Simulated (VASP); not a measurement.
This VASP 6.6.1 run on Al2HgS4 needs a look.

run.py

```python
from ase import Atoms
from ase.calculators.vasp import Vasp
from ase.dft.bandgap import bandgap

atoms = Atoms(
    ['Hg', 'S', 'S', 'S', 'S', 'Al', 'Al'],
    cell=[[-2.7801094041, 2.7801094041, 5.1975077416], [2.7801094041, -2.7801094041, 5.1975077416], [2.7801094041, 2.7801094041, -5.1975077416]],
    scaled_positions=[[0.0, 0.0, 0.0], [0.143, 0.603, 0.02], [0.877, 0.857, 0.46], [0.583, 0.123, 0.98], [0.397, 0.417, 0.54], [0.75, 0.25, 0.5], [0.5, 0.5, 0.0]],
    pbc=True,
)
calc = Vasp(
    directory='calc',
    xc='vdw-df',
    pp='PBE',
    setups='materialsproject',
    prec='Accurate',
    encut=520,
    ediff=1e-07,
    ismear=0,
    sigma=0.05,
    lreal=False,
    lasph=True,
    nelm=61,
    algo='Normal',
    isif=2,
    lwave=False,
    lcharg=True,
    icharg=11,
    kpts=[7, 7, 7],
    gamma=True,
)
atoms.calc = calc

print('energy (eV):', atoms.get_potential_energy())
print('free energy (eV):', atoms.get_potential_energy(force_consistent=True))
efermi = calc.get_fermi_level()
print('Fermi level (eV):', efermi)
path = atoms.cell.bandpath(npoints=60, eps=1e-4)
print('path:', path.path)
calc.set(kpts=path.kpts, reciprocal=True, icharg=11, isym=0, lcharg=False)
calc.calculate(atoms)
print('gap on the path (eV):', bandgap(calc, efermi=efermi)[0])
print('direct gap on the path (eV):', bandgap(calc, efermi=efermi, direct=True)[0])
```

Potentials or basis: VASP PAW PBE potentials, release 64 (Hg, S, Al).

The run is started by

```bash
$ python run.py
```

Output:

```text
<dir> UserWarning: vdW has been enabled, however no location for the vdw_kernel.bindat file has been specified. Set ASE_VASP_VDW environment variable to copy the vdW kernel.
  warnings.warn(
Traceback (most recent call last):
  ...
ase.calculators.calculator.CalculationFailed: vasp in <dir> returned an error: 1 stderr is in vasp.out
```

OUTCAR:

```text
ENCUT = 520.000000
   EDIFF = 1.00e-07
   GGA = RE
[... 197 lines left out ...]
 Gauss-broadening in eV      SIGMA  =   0.05
  energy-cutoff  :      520.00
  volume of cell :      160.69
 maximum number of plane-waves:      4367
```

Among its messages:

```text
ERROR: charge density could not be read from file CHGCAR for ICHARG>10 ---->  I REFUSE TO CONTINUE WITH THIS SICK JOB ... BYE!!! <----
```

Q: Diagnose the run.

A: The input was rejected before any iteration. The input holds a flaw that was put in on purpose: density file missing or never updated (ICHARG = 11).

The vdW-DF band structure behind this (7 atoms in its input) lasted 4.4 s of wall time on one MPI rank of Intel Xeon 6975P-C (Granite Rapids). The host was shared, so the time is rough.
